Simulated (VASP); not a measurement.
GaAgS2:

```xyz
8
Lattice="-2.8770 2.8770 5.1475 2.8770 -2.8770 5.1475 2.8770 2.8770 -5.1475" Properties=species:S:1:pos:R:3 pbc="T T T"
Ag    0.0000    2.8770    2.5737
Ag    0.0000    0.0000    0.0000
Ga    2.8770    0.0000    2.5737
Ga    0.0000    0.0000    5.1475
S     1.4385   -1.1278    3.8606
S     1.1278    1.4385    6.4344
S     1.4385    4.0048   -1.2869
S     1.7492    1.4385    1.2869
```

- Program: VASP 6.6.1
- Task: relaxation of cell and atoms
- Functional: PBEsol
- Dispersion: D3(BJ)
- Potentials or basis: VASP PAW PBE potentials, release 64 (Ag, Ga_d, S)
- Cutoff: 600 eV
- k mesh: 5 × 5 × 5
- Occupations: fermi-dirac, width 0.05 eV
- Spin: no spin polarisation

At the start: pressure -1.8 GPa; volume 21.30 Å³/atom.

Q: Where does the relaxation end?

A: Over 10 steps the energy falls by 45.8 meV/atom and the volume is 20.30 Å³/atom (-4.7 %); space group I-42d (No. 122, to 0.05 Å).

Step by step:
| step | energy change (eV) | largest force (eV/Å) | pressure (GPa) | volume (Å³) |
| --- | --- | --- | --- | --- |
| 1 | 0.0000 | 1.1141 | -1.79 | 170.43 |
| 2 | -0.2405 | 0.7614 | -0.24 | 164.62 |
| 3 | -0.3206 | 0.1924 | 2.60 | 157.74 |
| 4 | -0.3263 | 0.3273 | 1.97 | 159.17 |
| 5 | -0.3534 | 0.1535 | -0.78 | 164.09 |
| 6 | -0.3617 | 0.0025 | -0.02 | 162.44 |
| 7 | -0.3630 | 0.0035 | -0.01 | 162.44 |
| 8 | -0.3651 | 0.0066 | 0.02 | 162.44 |
| 9 | -0.3656 | 0.0123 | 0.09 | 162.41 |
| 10 | -0.3660 | 0.0100 | 0.05 | 162.42 |

Final structure:
```
Ag Ga S
1.0
    -2.80093    2.80093    5.17584
     2.80093   -2.80093    5.17584
     2.80093    2.80093   -5.17584
Ag Ga S
2 2 4
Direct
  0.75000 0.25000 0.50000
  0.00000 0.00000 0.00000
  0.25000 0.75000 0.50000
  0.50000 0.50000 0.00000
  0.15575 0.62500 0.03075
  0.87500 0.84425 0.46925
  0.59425 0.12500 0.96925
  0.37500 0.40575 0.53075
```

Caveat: the PAW data sets were made with another functional, which shifts forces and pressure a little.

Cost: the PBEsol+D3(BJ) cell relaxation behind this (8 atoms in its input) took 18 min of wall time on one MPI rank of Intel Xeon Platinum 8559C (Emerald Rapids). Launch command: `mpirun -np 1 vasp_std > vasp.out`. The host was shared with other jobs.
